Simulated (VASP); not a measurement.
Here is a VASP 6.6.1 calculation.

POSCAR

```
HgS
1.0
    0.0000000000      2.9258500000      2.9258500000
    2.9258500000      0.0000000000      2.9258500000
    2.9258500000      2.9258500000      0.0000000000
Hg S
1 1
Direct
    0.0000000000      0.0000000000      0.0000000000
    0.7500000000      0.7500000000      0.7500000000
```

File INCAR.step1:

```
PREC = Accurate
ENCUT = 600
EDIFF = 1E-8
ISMEAR = -1
SIGMA = 0.05
LREAL = False
LASPH = True
NELM = 80
ALGO = Normal
ISIF = 3
LWAVE = False
LCHARG = False
GGA = PE
IBRION = 2
NSW = 40
EDIFFG = -0.002
```

INCAR.step2

```
PREC = Accurate
ENCUT = 600
EDIFF = 1E-8
ISMEAR = -1
SIGMA = 0.05
LREAL = False
LASPH = True
NELM = 80
ALGO = Normal
ISIF = 2
LWAVE = False
LCHARG = False
GGA = PE
IBRION = 8
NSW = 1
```

The input KPOINTS:

```
Automatic mesh
0
Gamma
  6 6 6
```

Potentials or basis: VASP PAW PBE potentials, release 64 (Hg, S).

The run is started by

```console
$ cat potpaw_PBE.64/Hg/POTCAR potpaw_PBE.64/S/POTCAR > POTCAR
$ cp INCAR.step1 INCAR
$ mpirun -np 1 vasp_std > vasp.out
$ cp CONTCAR POSCAR
$ cp INCAR.step2 INCAR
$ mpirun -np 1 vasp_std > vasp.out
```

(1) What does it give for the highest phonon frequency at Γ, LO-TO splitting left out?

(2) Predict the relaxed volume.

Results:

(1) 151 cm⁻¹.

(2) 27.03 Å³/atom.

Cost: the PBE phonon run behind this took 3.9 min (wall time) on one MPI rank of AMD EPYC 7R43 (Zen 3). The host was shared with other jobs, which can slow a run.
